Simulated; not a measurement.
A run of the program is set up as follows.

input.yaml

```yaml
crystal:
  lattice:
    - [1.50659145, 0.8698309792, 5.3990454898]
    - [-1.50659145, 0.8698309792, 5.3990454898]
    - [0.0, -1.7396619584, 5.3990454898]
  atoms:
    - { symbol: Ti, position: [0.5, 0.5, 0.5] }
    - { symbol: Na, position: [0.0, 0.0, 0.0] }
    - { symbol: O, position: [0.23619639, 0.23619639, 0.23619639] }
    - { symbol: O, position: [0.76380361, 0.76380361, 0.76380361] }
hamiltonian:
  xc: pbe
  pseudopotentials: { kind: paw }
kpoints:
  mp_grid: { grid: [10, 10, 10] }
scf:
  occupations: { method: gaussian, width: 0.014 }
output:
  forces: true
  stress: true
  eigenvalues: true
```

Potentials or basis: built-in PAW.

Run with:

```bash
$ dft run input.yaml --threads 2 --pin off --max-ram 5632MiB --backend cpu --events-out ev --progress --plain --runs-dir out
```

Task: Predict the pressure.

Result: 1.8 GPa.

Task: Predict the band gap on the k mesh.

Result: None (metal or under the smearing width).

Stress tensor (GPa, compression positive):
```
-0.31  0.00  0.00
 0.00 -0.31  0.00
 0.00  0.00  6.13
```

Caveat: the pressure holds a Pulay correction of +0.6 GPa for the finite cutoff; an odd number of electrons without spin polarisation forces a metal; a magnetic or distorted state may lie lower; semilocal functionals often make such compounds metallic where correlation or magnetic order opens a gap, which also shifts bond lengths.
